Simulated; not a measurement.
# NbRu: the cost of one run

Computed with an electronic-structure code (DFT PBE, scalar-relativistic, plane waves, PAW, unless a step's input says otherwise).

1 further run of the same task is left out (set aside as unsound or not needed).

**1. The system as given**

Symmetry: Pm-3m, No. 221, cubic system. The conventional cell has a = 3.184 Å, b = 3.184 Å, c = 3.184 Å, α = 90.00°, β = 90.00°, γ = 90.00°. Nb (site symmetry m-3m) is surrounded by 8 Ru at 2.76 Å. Ru (site symmetry m-3m) has 8 Nb at 2.76 Å as nearest neighbours.

Structure file:

```
Nb Ru
1.0
     3.18400    0.00000    0.00000
     0.00000    3.18400    0.00000
     0.00000    0.00000    3.18400
Nb Ru
1 1
Direct
  0.00000 0.00000 0.00000
  0.50000 0.50000 0.50000
```

The structure comes from the Crystallography Open Database.

**2. A distortion of lower symmetry**

What differs from the listed cell: strain xx, yy, zz, yz, xz, xy = +3.6, +3.6, +3.7, -5.6, +5.6, -6.0 %; atoms moved by 0.03 Å root mean square, at most 0.03 Å.

File input.yaml:

```yaml
crystal:
  lattice:
    - [3.29731856, -0.19104, 0.17779456]
    - [-0.19104, 3.29731856, -0.17779456]
    - [0.17779456, -0.17779456, 3.30168064]
  atoms:
    - { symbol: Nb, position: [-0.0066624383, -0.0066624383, 0.0] }
    - { symbol: Ru, position: [0.5066624383, 0.5066624383, 0.5] }
basis:
  ecutwfc: 420
kpoints:
  mp_grid: { grid: [12, 12, 12] }
hamiltonian:
  xc: pbe
scf:
  occupations: { method: gaussian, width: 0.1 }
output:
  forces: true
  stress: true
  eigenvalues: true
```

Run with:

```sh
$ dft run input.yaml --threads 1 --pin off --max-ram 1331MiB --backend cpu --events-out ev --progress --plain --runs-dir out
```

**Question.** How long does this run take on 1 thread of an x86-64 CPU, shared host, and how much memory does it need?

About 40 s, with a peak of 0.61 GiB.
